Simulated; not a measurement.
Crystal: I.

```
I
1.0
     2.53835   -3.70662    0.00000
     2.53835    3.70662    0.00000
    -1.62087    0.00000    2.38110
I
1
Cartesian
  1.7279 0.0000 1.1905
```

| Property | Result |
| --- | --- |
| Program | unnamed code |
| Task | relaxation of cell and atoms |
| Functional | BLYP |
| Potentials or basis | all-electron LAPW, scalar-relativistic |
| Basis error allowed | 0.001 eV/atom |
| k mesh | 7 × 7 × 11 |
| Occupations | fermi-dirac, width 0.05 eV |
| Spin | no spin polarisation |

At the start: volume 44.81 Å³/atom.

Problem. How do energy, volume and symmetry change on relaxing?

Solution. Over 19 steps the energy falls by 129.2 meV/atom and the volume is 127.55 Å³/atom (+184.7 %); space group C2/m (No. 12, to 0.05 Å).

Step by step:
```tsv
step	energy change (eV)	largest force (eV/Å)	volume (Å³)
1	0.0000	0.0000	44.81
2	-0.0579	0.0000	50.21
3	-0.0737	0.0000	53.79
4	-0.0871	0.0000	57.35
5	-0.0959	0.0000	61.01
6	-0.1021	0.0000	65.02
7	-0.1069	0.0000	69.27
8	-0.1106	0.0000	73.65
9	-0.1138	0.0000	78.14
10	-0.1165	0.0000	82.82
11	-0.1189	0.0000	87.72
12	-0.1210	0.0000	92.73
13	-0.1229	0.0000	97.95
14	-0.1245	0.0000	103.39
15	-0.1260	0.0000	109.07
16	-0.1272	0.0000	114.98
17	-0.1283	0.0000	121.14
18	-0.1292	0.0000	127.55
19	-0.1292	0.0000	127.55
```

Final structure:
```yaml
crystal:
  lattice:
    - [3.47535, -6.73727, 0.55820]
    - [3.47535, 6.73727, 0.55820]
    - [-1.69558, 0.00000, 2.45135]
  atoms:
    - { symbol: I, position: [0.50000, 0.50000, 0.50000] }
```

Caveat: the volume moved by over 15 %; an odd number of electrons without spin polarisation forces a metal; a magnetic or distorted state may lie lower.

The BLYP cell relaxation behind this took 7.1 min of wall time on one thread of Arm Neoverse V2, with a peak memory of 0.65 GiB. Launch command: `dft run input.yaml --threads 1 --pin off --max-ram 3072MiB --backend cpu --events-out ev --progress --plain --runs-dir out`. The host was shared, and the program was a development build.
